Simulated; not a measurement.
HfPbO3:

```
Pb Hf O
1.0
     4.15548    0.00000    0.00000
     0.00000    4.15548    0.00000
     0.00000    0.00000    4.15548
Pb Hf O
1 1 3
Direct
  0.00000 0.00000 0.00000
  0.50000 0.50000 0.50000
  0.50000 0.50000 0.00000
  0.50000 0.00000 0.50000
  0.00000 0.50000 0.50000
```

The cell comes from a database or a generator and needn't be the stable form of this composition.

Base run:

| Item | Value |
| --- | --- |
| Program | unnamed code |
| Functional | PBEsol |
| Potentials or basis | built-in PAW |
| Cutoff | 420 eV |
| Density cutoff | 1680 eV |
| k mesh | 7 × 7 × 7 |
| Occupations | fermi-dirac, width 0.05 eV |
| Spin | no spin polarisation |

Its results: band gap on the k mesh 2.62 eV, indirect (least direct gap 2.74 eV); pressure -4.4 GPa.

Task: The run is repeated on the same cell with these changes: spin from no spin polarisation to spin-orbit coupling, no magnetisation; potential files from those of the base run to others of the same set. What comes out?

Result: Band gap on the k mesh 2.29 eV, indirect (least direct gap 2.39 eV); pressure -4.6 GPa.

Spin-orbit coupling splits the band edges, which narrows the gap.

Caveats: the PAW data sets come from PBE, with cores solved anew for the run's functional, which leaves a small shift of forces and pressure; odd divisions of the mesh miss points on the zone boundary, where band edges often lie, so the gap on the mesh can be too wide (some runs); spin-orbit coupling is left out, which as a rule narrows the gap of such compounds by several tenths of an eV (some runs); the k mesh misses the band edges, so the gap on the mesh is wider than the one along the path (some runs).

Not every run made on this cell is shown here.

Of two timed runs behind this (inputs of 5 atoms), the shorter took 5.6 s of wall time and the longer 57 s, on 2 threads of Arm Neoverse V1 or Arm Neoverse V2. Among them: PBEsol band structure with spin-orbit coupling, 57 s. Launch command: `dft run input.yaml --threads 2 --pin off --max-ram 5632MiB --backend cpu --events-out ev --progress --plain --runs-dir out`. The hosts were shared with other jobs. The program was a development build.
